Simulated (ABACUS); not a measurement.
# SiC (Moissanite 3C) (F-43m) in ABACUS: settings compared

One crystal, SiC (Moissanite 3C), is run at these levels: rSCAN, HLE16; tasks: single point, relaxation of cell and atoms.

All numbers are computed with ABACUS 3.10.1; they aren't measurements. Logs are shortened: lines on timing, memory, paths and dates and some standing lists are left out, and cuts for length are marked.

**The experiment to reproduce.**

From “Insight into the structural, elastic and electronic properties of a new orthorhombic 6O-SiC polytype”, 2020, pmc:7200658, for a bulk crystal of SiC: band gap 2.4 eV (indirect).

The runs below are set against these values where they give the same quantity.

### 1 Starting point

The structure is cubic, space group F-43m (No. 216). Conventional cell: a = 4.358 Å, b = 4.358 Å, c = 4.358 Å, α = 90.00°, β = 90.00°, γ = 90.00°. Si (site symmetry -43m) has 4 C at 1.89 Å as nearest neighbours. Around C (site symmetry -43m) lie 4 Si at 1.89 Å.

### 2 Single point, rSCAN

run_abacus.py reads:

```python
"""ABACUS run from a structure file: ASE reads it, the script writes STRU, KPT and INPUT."""
import re
import subprocess
from ase.io import read
from ase.units import Bohr

atoms = read("SiC.xyz")
atoms = atoms[(-atoms.numbers).argsort(kind="stable")]  # ABACUS lists atoms element by element
pseudo = {'Si': 'Si_ONCV_PBE-1.2.upf', 'C': 'C_ONCV_PBE-1.2.upf'}
orbital = {}
magmoms = None
kmesh = [6, 6, 6]
params = {
    'suffix': 'SiC',
    'calculation': 'scf',
    'basis_type': 'pw',
    'pseudo_dir': './',
    'symmetry': 1,
    'dft_functional': 'MGGA_X_RSCAN+MGGA_C_RSCAN',
    'ecutwfc': 95,
    'pseudo_rcut': 10,
    'nspin': 1,
    'nbands': 14,
    'ks_solver': 'dav',
    'smearing_method': 'fd',
    'smearing_sigma': 0.00367493,
    'scf_thr': 1e-08,
    'scf_nmax': 100,
    'mixing_type': 'broyden',
    'mixing_beta': 0.7,
    'cal_force': 1,
    'cal_stress': 1,
    'mixing_tau': 1,
    'out_chg': 1,
    'out_pot': 2,
    'out_elf': 1,
}

symbols = atoms.get_chemical_symbols()
elements = list(dict.fromkeys(symbols))
lines = ["ATOMIC_SPECIES"] + [f"{e} {atoms.get_masses()[symbols.index(e)]:.4f} {pseudo[e]}" for e in elements]
if orbital:
    lines += ["", "NUMERICAL_ORBITAL"] + [orbital[e] for e in elements]
lines += ["", "LATTICE_CONSTANT", f"{1 / Bohr:.10f}", "", "LATTICE_VECTORS"]
lines += [" ".join(f"{x:.10f}" for x in v) for v in atoms.cell]
lines += ["", "ATOMIC_POSITIONS", "Direct"]
for e in elements:
    lines += ["", e, "0.0", str(symbols.count(e))]
    for i, p in enumerate(atoms.get_scaled_positions(wrap=False)):
        if symbols[i] == e:
            mag = "" if magmoms is None else " mag " + " ".join(str(x) for x in (magmoms[i] if isinstance(magmoms[i], list) else [magmoms[i]]))
            lines.append(" ".join(f"{x:.10f}" for x in p) + " 1 1 1" + mag)
open("STRU", "w").write("\n".join(lines) + "\n")
open("KPT", "w").write("K_POINTS\n0\nGamma\n%d %d %d 0 0 0\n" % tuple(kmesh))
open("INPUT", "w").write("INPUT_PARAMETERS\n" + "".join(f"{k:<20s}{v}\n" for k, v in params.items()))

done = subprocess.run(['mpirun', '-np', '4', 'abacus'])
if done.returncode:
    raise SystemExit(done.returncode)
log = open("OUT.SiC/running_scf.log").read()
print("final energy (eV):", re.findall(r"FINAL_ETOT_IS (\S+)", log))
```

SiC.xyz reads:

```xyz
2
Lattice="0.0000000000 2.1790000000 2.1790000000 2.1790000000 0.0000000000 2.1790000000 2.1790000000 2.1790000000 0.0000000000" Properties=species:S:1:pos:R:3 pbc="T T T"
Si     0.0000000000      0.0000000000      0.0000000000
C      3.2685000000      3.2685000000      3.2685000000
```

Potentials or basis: SG15 ONCV 1.2 PBE, plane waves.

Launch:

```bash
> OMP_NUM_THREADS=1 python run_abacus.py > log
```

running log:

```text
ABACUS v3.10.1

               Atomic-orbital Based Ab-initio Computation at UStc

 ------------------------------------------------------------------------------------

 READING GENERAL INFORMATION
                           global_out_dir = OUT.SiC/
                           global_in_card = INPUT
                               pseudo_dir = ./
                              orbital_dir =
                                    DSIZE = 4
                                    GSIZE = 1
[... 5 lines left out ...]

 READING ATOM TYPE 1
                               atom label = Si
                      L=0, number of zeta = 1
                      L=1, number of zeta = 1
                      L=2, number of zeta = 1
             number of atom for this type = 1

 READING ATOM TYPE 2
                               atom label = C
                      L=0, number of zeta = 1
                      L=1, number of zeta = 1
                      L=2, number of zeta = 1
             number of atom for this type = 1

                        TOTAL ATOM NUMBER = 2
DIRECT COORDINATES
    atom                   x                   y                   z     mag                  vx                  vy                  vz
taud_Si1            0.0000000000        0.0000000000        0.0000000000  0.0000        0.0000000000        0.0000000000        0.0000000000
taud_C1            0.7500000000        0.7500000000        0.7500000000  0.0000        0.0000000000        0.0000000000        0.0000000000

                          Volume (Bohr^3) = 139.636
                             Volume (A^3) = 20.6919

 Lattice vectors: (Cartesian coordinate: in unit of a_0)
                   +0              +2.179              +2.179
               +2.179                  +0              +2.179
               +2.179              +2.179                  +0
 Reciprocal vectors: (Cartesian coordinate: in unit of 2 pi/a_0)
            -0.229463           +0.229463           +0.229463
            +0.229463           -0.229463           +0.229463
            +0.229463           +0.229463           -0.229463
 The esolver type has been set to : ksdft_pw

                PAO radial cut off (Bohr) = 10

 Read in pseudopotential file is Si_ONCV_PBE-1.2.upf
                     pseudopotential type = NC
          exchange-correlation functional = PBE
                 nonlocal core correction = 0
                        valence electrons = 4
                                     lmax = 1
                           number of zeta = 0
                     number of projectors = 4
                           L of projector = 0
                           L of projector = 0
                           L of projector = 1
                           L of projector = 1
 XC functional updated to : MGGA_X_RSCAN+MGGA_C_RSCAN
          exchange-correlation functional = MGGA_X_RSCAN+MGGA_C_RSCAN
                PAO radial cut off (Bohr) = 10

 Read in pseudopotential file is C_ONCV_PBE-1.2.upf
                     pseudopotential type = NC
          exchange-correlation functional = PBE
                 nonlocal core correction = 0
                        valence electrons = 4
                                     lmax = 1
                           number of zeta = 0
                     number of projectors = 4
                           L of projector = 0
                           L of projector = 0
                           L of projector = 1
                           L of projector = 1
 XC functional updated to : MGGA_X_RSCAN+MGGA_C_RSCAN
          exchange-correlation functional = MGGA_X_RSCAN+MGGA_C_RSCAN
     initial pseudo atomic orbital number = 0

 SETUP THE ELECTRONS NUMBER
            electron number of element Si = 4
      total electron number of element Si = 4
             electron number of element C = 4
       total electron number of element C = 4
            AUTOSET number of electrons:  = 8
                           occupied bands = 4
                                   NBANDS = 14
                                   NLOCAL = 18

 SETUP THE PLANE WAVE BASIS
 energy cutoff for charge/potential (unit:Ry) = 380
            fft grid for charge/potential = [ 40, 40, 40 ]
                        fft grid division = [ 1, 1, 1 ]
        big fft grid for charge/potential = [ 40, 40, 40 ]
                                     nbxx = 16000
                                     nrxx = 16000

 SETUP PLANE WAVES FOR CHARGE/POTENTIAL
                    number of plane waves = 17477
                         number of sticks = 889

 PARALLEL PW FOR CHARGE/POTENTIAL
     PROC   COLUMNS(POT)             PW
        1            222           4369
        2            222           4369
        3            222           4369
        4            223           4370
 --------------- sum -------------------
        4            889          17477
                            number of |g| = 219
                                  max |g| = 34.3299
[... 49 lines left out ...]
                                       S3 = 0
                                       S4 = 6
                                       S6 = 0
               POINT GROUP IN SPACE GROUP = T_d

 SETUP K-POINTS
                                    nspin = 1
                   Input type of k points = Monkhorst-Pack(Gamma)
                                   nkstot = 216
                       right hand lattice = 1
(for reciprocal lattice: )
                             BRAVAIS TYPE = 2
                     BRAVAIS LATTICE NAME = 02. Cubic I (body-centered)
                                    ibrav = 2
                       right hand lattice = 1
(for k-lattice: )
                             BRAVAIS TYPE = 2
                     BRAVAIS LATTICE NAME = 02. Cubic I (body-centered)
                                    ibrav = 2
                       right hand lattice = 1
                        ROTATION MATRICES = 48
                               nkstot_ibz = 16
K-POINTS REDUCTION ACCORDING TO SYMMETRY
     IBZ    DIRECT_X    DIRECT_Y    DIRECT_Z  WEIGHT  ibz2bz
       1  0.00000000  0.00000000  0.00000000  0.0046       0
       2  0.16666667  0.16666667  0.16666667  0.0370       1
       3  0.33333333  0.33333333  0.33333333  0.0370       2
       4  0.50000000  0.50000000  0.50000000  0.0185       3
       5  0.16666667  0.16666667  0.00000000  0.0278       7
       6  0.33333333  0.33333333  0.16666667  0.1111       8
[... 8 lines left out ...]
      15  0.50000000  0.33333333 -0.33333333  0.1111      52
      16  0.50000000  0.33333333 -0.16666667  0.0556      58

                               nkstot now = 16
[... K-POINTS DIRECT COORDINATES: 16 rows ...]

           k-point number in this process = 16
       minimum distributed K point number = 16
[... stars of the k points ...]

[... K-POINTS CARTESIAN COORDINATES: 16 rows ...]

[... K-POINTS DIRECT COORDINATES: 16 rows ...]

 SETUP PLANE WAVES FOR WAVE FUNCTIONS
     energy cutoff for wavefunc (unit:Ry) = 95
              fft grid for wave functions = [ 40, 40, 40 ]
                    number of plane waves = 2891
                         number of sticks = 265

 PARALLEL PW FOR WAVE FUNCTIONS
     PROC   COLUMNS(POT)             PW
        1             66            722
        2             66            722
        3             66            724
        4             67            723
 --------------- sum -------------------
        4            265           2891

 SETUP NONLOCAL PSEUDOPOTENTIALS IN PLANE WAVE BASIS
 Si non-local projectors:
 projector 1 L=0
 projector 2 L=0
 projector 3 L=1
 projector 4 L=1
 C non-local projectors:
 projector 1 L=0
 projector 2 L=0
 projector 3 L=1
 projector 4 L=1
      TOTAL NUMBER OF NONLOCAL PROJECTORS = 16

 Init Non-Local PseudoPotential table :
 Init Non-Local-Pseudopotential done.

                                     npwx = 553

 -------------------------------------------
 SELF-CONSISTENT
 -------------------------------------------
                                 init_chg = atomic

 PW ALGORITHM --------------- ION=   1  ELEC=   1--------------------------------

 Density error is 0.374968445823
                          Error Threshold = 0.01
----------------------------------------------------------
     Energy           Rydberg                 eV
----------------------------------------------------------
 E_KohnSham     -19.2223610819       -261.5336397272
 E_Harris       -18.1332059108       -246.7149233936
 E_Fermi        0.6678449955         9.0864973202
----------------------------------------------------------
[... 63 lines left out ...]
 Density error is 3.92259747925e-10
                          Error Threshold = 3.51456735968e-10
----------------------------------------------------------
     Energy           Rydberg                 eV
----------------------------------------------------------
 E_KohnSham     -19.3287772826       -262.9815064169
 E_KS(sigma->0) -19.3287772826       -262.9815064161
 E_Harris       -19.3287486233       -262.9811164860
 E_band         1.8274201384         24.8633265215
 E_one_elec     5.3491516585         72.7789420216
 E_Hartree      2.3728180759         32.2838461490
 E_xc           -6.1195252606        -83.2604125998
 E_Ewald        -20.9312217562       -284.7838819862
 E_entropy(-TS) -0.0000000001        -0.0000000015
 E_descf        0.0000000000         0.0000000000
 E_exx          0.0000000000         0.0000000000
 E_Fermi        0.7497543357         10.2009310653
----------------------------------------------------------

 charge density convergence is achieved
 final etot is -262.98150642 eV
 EFERMI = 10.200931065 eV
The vacuum level is 6.9553989992 eV

 STATE ENERGY(eV) AND OCCUPATIONS    NSPIN == 1
 1/16 kpoint (Cartesian) = 0.0000 0.0000 0.0000 (532 pws)
       1       -6.94172     0.00925926
       2        9.33517     0.00925926
       3        9.33517     0.00925926
       4        9.33517     0.00925926
       5        15.9366    1.40390e-52
       6        17.1280    6.28984e-63
       7        17.1280    6.28984e-63
       8        17.1280    6.28984e-63
       9        24.5983        0.00000
      10        24.5983        0.00000
      11        26.9026        0.00000
      12        27.7644        0.00000
      13        27.7644        0.00000
      14        27.7644        0.00000
[... 66 lines left out ...]
       1       -4.95211       0.222222
       2        4.29418       0.222222
       3        7.44047       0.222222
       4        7.50448       0.222222
       5        14.7310    9.98911e-41
       6        17.4578    2.06131e-64
       7        18.9218    3.96907e-77
       8        19.6576    1.61278e-83
       9        22.8806        0.00000
      10        26.3969        0.00000
      11        28.2210        0.00000
      12        32.4064        0.00000
      13        32.7282        0.00000
      14        35.4281        0.00000

[... levels at 10 further k points ...]

------------------------------------------------------------------------------------------
 TOTAL-FORCE (eV/Angstrom)
------------------------------------------------------------------------------------------
                       Si1         0.0000000000         0.0000000000         0.0000000000
                        C1         0.0000000000         0.0000000000         0.0000000000
------------------------------------------------------------------------------------------

----------------------------------------------------------------
 TOTAL-STRESS (KBAR)
----------------------------------------------------------------
         8.9279276667        -0.0000000000        -0.0000000000
        -0.0000000000         8.9279276667         0.0000000000
        -0.0000000000         0.0000000000         8.9279276667
----------------------------------------------------------------
 TOTAL-PRESSURE: 8.927928 KBAR

 --------------------------------------------
 !FINAL_ETOT_IS -262.9815064168792560 eV
 --------------------------------------------
```

Wall time 8.8 s (4 MPI ranks of Intel Xeon Platinum 8488C (Sapphire Rapids), shared host); peak memory 0.36 GiB.

What came out:

```yaml
Free_energy: -262.9815 eV
Pressure: 0.9 GPa
Band_gap_on_the_k_mesh: 1.73 eV, indirect (least direct gap 5.08 eV)
```

Caveat: the potentials were made for another functional, which shifts forces and pressure.

(Continued in part 2 of 2.)
